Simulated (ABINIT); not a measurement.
Set up this calculation in ABINIT 10.8.3 (patched build), as the native input.

```
Task                : single point
Functional          : PBE
Potentials or basis : JTH PAW PBE v2.0
Cutoff              : 435 eV
k mesh              : 8 × 8 × 6
Occupations         : fermi-dirac, width 0.05 eV
Spin                : no spin polarisation
Fine-grid cutoff    : 870.764 eV
```

Sb:

```
CELL_PARAMETERS angstrom
1.57654 -1.57654 -2.71194
1.57654 -1.57654 2.71194
-3.15308 -3.15308 0.00000
ATOMIC_POSITIONS crystal
Sb 0.63721 0.62226 0.53452
Sb 0.86279 0.87774 0.96548
```

This isn't the form of Sb at room conditions, which is rhombohedral.

These files were run (other wordings do the same):

run.abi

```
pp_dirpath "./"
pseudos "Sb.GGA_PBE-JTH.xml"

acell 3*1.0
rprim
     2.9792291647    -2.9792291647    -5.1248208995
     2.9792291647    -2.9792291647     5.1248208995
    -5.9584583482    -5.9584583482     0.0000000000
ntypat 1
znucl 51
natom 2
typat 1 1
xcart
     0.5673045989    -6.9371713772    -0.0766132538
    -0.5673046272   -10.9382036391     0.0766132538
chkprim 0
chksymtnons 0
tolsym 1.0e-6

ecut 435.382180 eV
pawecutdg 32.0
pawxcdev 0
pawovlp 30

kptopt 1
ngkpt 8 8 6
nshiftk 1
shiftk 0.0 0.0 0.0

ixc 11

nband 19
occopt 3
tsmear 0.00183747

nstep 100
tolvrs 1.0e-9

iomode 3
prtwf 0
prtden 0
prteig 0
prtebands 0
```

Potentials or basis: JTH PAW PBE v2.0.

Run with:

```bash
$ abinit run.abi > log 2>&1
```

Results of the run:

- Pressure: 33.2 GPa
- Largest force: 11.658 eV/Å
- Band gap on the k mesh: none (metal or under the smearing width)

Caveat: the pressure on the cell as given is tens of GPa; forces of over 1 eV/Å show positions far from the minimum, so gaps and moduli don't describe the material at rest; the atomic spheres overlap.

It took 2.4 min on 1 thread of Intel(R) Xeon(R) Platinum 8259CL CPU @ 2.50GHz (Skylake/Cascade Lake), with other jobs on the host, peak memory 0.21 GiB.
